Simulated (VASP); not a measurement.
Here is a VASP 6.6.1 calculation.

File INCAR:

```
SYSTEM = Mn2Sn
PREC = Accurate ; ENCUT = 520
EDIFF = 1E-6 ; ISMEAR = 0
SIGMA = 0.1 ; LREAL = .False.
LASPH = .True. ; NELM = 150
ALGO = Fast ; ISIF = 2
LWAVE = .False. ; LCHARG = .False.
ISPIN = 2 ; MAGMOM = 4 4 4 4 0 0
LORBIT = 11 ; LMAXMIX = 4
GGA = PE ; NBANDS = 53
```

Contents of KPOINTS:

```
Automatic mesh
0
Gamma
  6 6 4
  0 0 0
```

File POSCAR:

```
Mn2Sn
1.0
    4.3799994507      0.0000000000      0.0000000000
   -2.1899997253      3.7931907929      0.0000000000
    0.0000000000      0.0000000000      5.5000000000
Mn Sn
4 2
Direct
    0.0000000000      0.0000000000      0.0000000000
    0.0000000000      0.0000000000      0.5000000000
    0.3333333333      0.6666666667      0.7500000000
    0.6666666667      0.3333333333      0.2500000000
    0.3333333333      0.6666666667      0.2500000000
    0.6666666667      0.3333333333      0.7500000000
```

Potentials or basis: VASP PAW PBE potentials, release 64 (Mn_pv, Sn_d).

Launch:

```sh
$ cat potpaw_PBE.64/Mn_pv/POTCAR potpaw_PBE.64/Sn_d/POTCAR > POTCAR
$ mpirun -np 1 vasp_std > vasp.out
```

Task: What does it give for the band gap on the k mesh?

Result: None (metal or under the smearing width).

Task: Estimate the pressure.

Result: 7.3 GPa.

Stress tensor (GPa, compression positive):
```
9.90 0.00 0.00
0.00 9.90 0.00
0.00 0.00 2.18
```

Timing: the PBE single point behind this (6 atoms in its input) took 4.1 min of wall time on one MPI rank of Intel Xeon Platinum 8488C (Sapphire Rapids). The host was shared, so the time is rough.
